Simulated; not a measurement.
**MgZnO2 (R-3m), axial (c/a) deformation path**

Level of theory: DFT LDA, scalar-relativistic, plane waves, PAW. The runs took a 420 eV cutoff, a Γ-centred 12×12×12 mesh and Gaussian smearing (0.05 eV). No spin polarisation. Energies are free energies at this smearing, counted from the undisturbed cell; pressure is positive in compression.

The undisturbed cell (as given, not relaxed at this level; it stands at -12.7 GPa, and it needn't be the usual structure):

```
CELL_PARAMETERS angstrom
1.52181 0.87862 4.94647
-1.52181 0.87862 4.94647
0.00000 -1.75724 4.94647
ATOMIC_POSITIONS crystal
Mg 0.00000 0.00000 0.00000
Zn 0.50000 0.50000 0.50000
O 0.25291 0.25291 0.25291
O 0.74709 0.74709 0.74709
```

At fixed volume and fractional coordinates, lengths along (0.000, 0.000, 1.000) are scaled against those across it; ρ is that ratio over its starting value. At -13 GPa the given cell is far from its own equilibrium, so these figures belong to a strongly strained crystal.

```csv
ρ,ΔE (meV/atom),pressure (GPa),gap on the mesh (eV)
0.850,100.4,-13.0,1.93
0.920,27.8,-12.8,2.23
1.000,0.0,-12.7,2.34
1.100,46.9,?,?
1.200,178.9,-12.6,1.41
```

(1) Give the withheld values.

## Answers

(1) pressure (GPa) at ρ = 1.100: -12.6; gap on the mesh (eV) at ρ = 1.100: 2.03.

Timing: 5 of the runs behind this (LDA single point; inputs of 4 atoms) needed 4 to 4.5 s of wall time each (median 4.2 s), on one thread (processor not recorded). Launch command: `dft run input.yaml --threads 1 --pin off --max-ram 1228MiB --backend cpu --events-out ev --progress --plain --runs-dir out`. The program was a development build.
